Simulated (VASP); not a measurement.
# SiO₂: nudged elastic band

SiO₂, Ima2 (no. 46), 12 atoms in the cell. PBE, nudged elastic band; PAW potentials Si, O (PBE set).

Path: polar cell switched through its nonpolar parent at fixed lattice; Moving images: 3.

## Input

INCAR.step1:
```
  PREC = Normal
  ENCUT = 500
  EDIFF = 1E-6
  ISMEAR = 0
  SIGMA = 0.05
  LREAL = F
  LASPH = T
  NELM = 100
  ALGO = Normal
  LWAVE = F
  LCHARG = F
  IBRION = 2
  NSW = 100
  ISIF = 2
  EDIFFG = -0.02
  POTIM = 0.5
  KPAR = 6
```

INCAR.step3:
```
  PREC = Normal
  ENCUT = 500
  EDIFF = 1E-6
  ISMEAR = 0
  SIGMA = 0.05
  LREAL = F
  LASPH = T
  NELM = 100
  ALGO = Normal
  LWAVE = F
  LCHARG = F
  IBRION = 1
  POTIM = 0.3
  NSW = 100
  EDIFFG = -0.05
  SPRING = -5
  IMAGES = 3
  KPAR = 2
```

KPOINTS:
```
k-points
0
Gamma
  5 5 5
```

00/POSCAR:
```
SiO2
1.0
   -5.1085000000      3.9789500000      2.4782500000
    5.1085000000     -3.9789500000      2.4782500000
    5.1085000000      3.9789500000     -2.4782500000
Si O
4 8
Direct
    0.1421903378      0.8974109122      0.0392242968
    0.8581866154      0.1029660410      0.9607757032
    0.1421903378      0.6029660410      0.7447794256
    0.8581866154      0.3974109122      0.2552205744
    0.9090304779      0.9090304779      0.0000000000
    0.9090304779      0.4090304779      0.5000000000
    0.0225370701      0.7041189276      0.8184181425
    0.8857007850      0.2041189276      0.1815818575
    0.1246568578      0.7348331822      0.2284363986
    0.5063967836      0.8962204592      0.7715636014
    0.1246568578      0.3962204592      0.8898236756
    0.5063967836      0.2348331822      0.1101763244
```

01/POSCAR:
```
SiO2
1.0
   -5.1085000000      3.9789500000      2.4782500000
    5.1085000000     -3.9789500000      2.4782500000
    5.1085000000      3.9789500000     -2.4782500000
Si O
4 8
Direct
    0.1416434594      0.8968648712      0.0392247691
    0.8576401021      0.1024186902      0.9607752309
    0.1416434594      0.6024186902      0.7447785881
    0.8576401021      0.3968648712      0.2552214119
    0.9540675487      0.9540675487      0.0000000000
    0.9540675487      0.4540675487      0.5000000000
    0.0450254251      0.7266064154      0.8184190096
    0.9081874058      0.2266064154      0.1815809904
    0.0618760855      0.7016183180      0.1988719291
    0.5027463889      0.8630041564      0.8011280709
    0.0618760855      0.3630041564      0.8602577675
    0.5027463889      0.2016183180      0.1397422325
```

02/POSCAR:
```
SiO2
1.0
   -5.1085000000      3.9789500000      2.4782500000
    5.1085000000     -3.9789500000      2.4782500000
    5.1085000000      3.9789500000     -2.4782500000
Si O
4 8
Direct
    0.1410965809      0.8963188303      0.0392252415
    0.8570935888      0.1018713395      0.9607747585
    0.1410965809      0.6018713395      0.7447777506
    0.8570935888      0.3963188303      0.2552222494
    0.9991046195      0.9991046195      0.0000000000
    0.9991046195      0.4991046195      0.5000000000
    0.0675137800      0.7490939033      0.8184198767
    0.9306740266      0.2490939033      0.1815801233
   -0.0009046867      0.6684034538      0.1693074597
    0.4990959942      0.8297878536      0.8306925403
   -0.0009046867      0.3297878536      0.8306918595
    0.4990959942      0.1684034538      0.1693081405
```

03/POSCAR:
```
SiO2
1.0
   -5.1085000000      3.9789500000      2.4782500000
    5.1085000000     -3.9789500000      2.4782500000
    5.1085000000      3.9789500000     -2.4782500000
Si O
4 8
Direct
    0.1405497025      0.8957727894      0.0392257138
    0.8565470755      0.1013239887      0.9607742862
    0.1405497025      0.6013239887      0.7447769132
    0.8565470755      0.3957727894      0.2552230868
    1.0441416902      1.0441416902      0.0000000000
    1.0441416902      0.5441416902      0.5000000000
    0.0900021350      0.7715813912      0.8184207438
    0.9531606474      0.2715813912      0.1815792562
   -0.0636854590      0.6351885896      0.1397429902
    0.4954455994      0.7965715508      0.8602570098
   -0.0636854590      0.2965715508      0.8011259514
    0.4954455994      0.1351885896      0.1988740486
```

04/POSCAR:
```
SiO2
1.0
   -5.1085000000      3.9789500000      2.4782500000
    5.1085000000     -3.9789500000      2.4782500000
    5.1085000000      3.9789500000     -2.4782500000
Si O
4 8
Direct
    0.1400028241      0.8952267484      0.0392261861
    0.8560005623      0.1007766380      0.9607738139
    0.1400028241      0.6007766380      0.7447760757
    0.8560005623      0.3952267484      0.2552239243
    1.0891787610      1.0891787610      0.0000000000
    1.0891787610      0.5891787610      0.5000000000
    0.1124904900      0.7940688791      0.8184216109
    0.9756472682      0.2940688791      0.1815783891
   -0.1264662312      0.6019737254      0.1101785207
    0.4917952047      0.7633552480      0.8898214793
   -0.1264662312      0.2633552480      0.7715600433
    0.4917952047      0.1019737254      0.2284399567
```

POSCAR.step1:
```
SiO2
1.0
   -5.1085000000      3.9789500000      2.4782500000
    5.1085000000     -3.9789500000      2.4782500000
    5.1085000000      3.9789500000     -2.4782500000
Si O
4 8
Direct
    0.1434000000      0.8981700000      0.0415700000
    0.8566000000      0.1018300000      0.9584300000
    0.1434000000      0.6018300000      0.7452300000
    0.8566000000      0.3981700000      0.2547700000
    0.9056900000      0.9056900000      0.0000000000
    0.9056900000      0.4056900000      0.5000000000
    0.0339000000      0.7084300000      0.8254700000
    0.8829600000      0.2084300000      0.1745300000
    0.1246400000      0.7359000000      0.2300800000
    0.5058200000      0.8945600000      0.7699200000
    0.1246400000      0.3945600000      0.8887400000
    0.5058200000      0.2359000000      0.1112600000
```

POSCAR.step2:
```
SiO2
1.0
   -5.1085000000      3.9789500000      2.4782500000
    5.1085000000     -3.9789500000      2.4782500000
    5.1085000000      3.9789500000     -2.4782500000
Si O
4 8
Direct
    0.1434000000      0.8981700000      0.0415700000
    0.8566000000      0.1018300000      0.9584300000
    0.1434000000      0.6018300000      0.7452300000
    0.8566000000      0.3981700000      0.2547700000
    1.0943100000      1.0943100000      0.0000000000
    1.0943100000      0.5943100000      0.5000000000
    0.1170400000      0.7915700000      0.8254700000
    0.9661000000      0.2915700000      0.1745300000
   -0.1246400000      0.6054400000      0.1112600000
    0.4941800000      0.7641000000      0.8887400000
   -0.1246400000      0.2641000000      0.7699200000
    0.4941800000      0.1054400000      0.2300800000
```

Commands (each step's output is kept before the next begins):
```
cat potpaw_PBE.64/Si/POTCAR potpaw_PBE.64/O/POTCAR > POTCAR
cp INCAR.step1 INCAR
cp POSCAR.step1 POSCAR
mpirun -np 6 vasp_std > vasp.out
cp POSCAR.step2 POSCAR
mpirun -np 6 vasp_std > vasp.out
# 00 and 04 hold the relaxed ends; the images between are interpolated (linear)
cp INCAR.step3 INCAR
mpirun -np 6 vasp_std > vasp.out
```

## Result

- Barrier (eV): 1.089
- Barrier of the reverse step (eV): 1.089
- Energy of the second end over the first (eV): 0.000
- Top of the path (share of its length): 0.50
- Length of the path (Å): 3.49
- Steps of the band: 20
- Ionic steps, all stages: 72
- Electronic steps, all stages: 874

Energy along the relaxed band:

| Image | Distance along the path (Å) | Energy above the first end (eV) | Slope along the path (eV/Å) | Largest force across the path (eV/Å) |
|---|---|---|---|---|
| 0 | 0.000 | 0.000 | relaxed end |  |
| 1 | 0.875 | 0.448 | 1.000 | 0.048 |
| 2 | 1.743 | 1.089 | -0.000 | 0.047 |
| 3 | 2.611 | 0.448 | -1.000 | 0.048 |
| 4 | 3.486 | 0.000 | relaxed end |  |

The two ends have the same energy within 0.01 eV.

VASP 6.6.1 took 2038 s on 6 cores (AMD EPYC 9R45 (Zen 5)), a shared host.
